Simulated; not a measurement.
Equation of state of Ba3PbO

A database entry relaxed whole under r2SCAN (Pm-3m):

```yaml
crystal:
  lattice:
    - [5.48893, 0.00000, 0.00000]
    - [0.00000, 5.48893, 0.00000]
    - [0.00000, 0.00000, 5.48893]
  atoms:
    - { symbol: Ba, position: [0.00000, 0.50000, 0.50000] }
    - { symbol: Ba, position: [0.50000, 0.00000, 0.50000] }
    - { symbol: Ba, position: [0.50000, 0.50000, 0.00000] }
    - { symbol: Pb, position: [0.00000, 0.00000, 0.00000] }
    - { symbol: O, position: [0.50000, 0.50000, 0.50000] }
```

The cell was scaled uniformly, its shape held, and the atoms relaxed at each volume with plane-wave PAW DFT (r2SCAN, 500 eV, 6×6×6 Γ-centred mesh, fermi-dirac occupations of width 0.100 eV; no spin, no spin-orbit coupling). One row is withheld.

```tsv
volume (Å³/atom)	energy over the lowest (meV/atom)	pressure (GPa)
31.090	16.1	2.74
31.751	6.9	1.72
32.413	?	?
33.074	0.0	-0.01
33.736	1.5	-0.74
34.397	6.0	-1.40
35.059	13.0	-1.99
```

Q: Fit the pressures of the other rows to the third-order Birch-Murnaghan form.

A: With f = [(V₀/V)^(2/3) − 1]/2 and P = 3B₀f(1 + 2f)^(5/2)[1 + 3(B₀′ − 4)f/2], least squares gives V₀ = 33.07 Å³ an atom, B₀ = 38.7 GPa and B₀′ = 4.4; the rows miss the fit by less than 0.01 GPa. The slope of the energies differs from these pressures by less than 0.05 GPa.

Q: What does the withheld row hold?

A: The fit gives 0.81 GPa at 32.413 Å³; the run gave 0.81 GPa and 1.7 meV an atom.

Caveats: the shape of the cell was held; 0 K, fixed nuclei; the symmetry was kept, and this need not be the phase that is stable at 0 K; one mesh for all volumes; pressure is positive in compression.

Timing: 8 timed runs behind this (inputs of 5 atoms) took 7.6 to 12 s of wall time each (median 8.6 s), on 2 threads of AMD EPYC 9R45 (Zen 5). Launch command: `dft run input.yaml --threads 2 --pin off --max-ram 5632MiB --backend cpu --events-out ev --progress --plain --runs-dir out`. The hosts were shared, so the times are rough. The program was a development build.
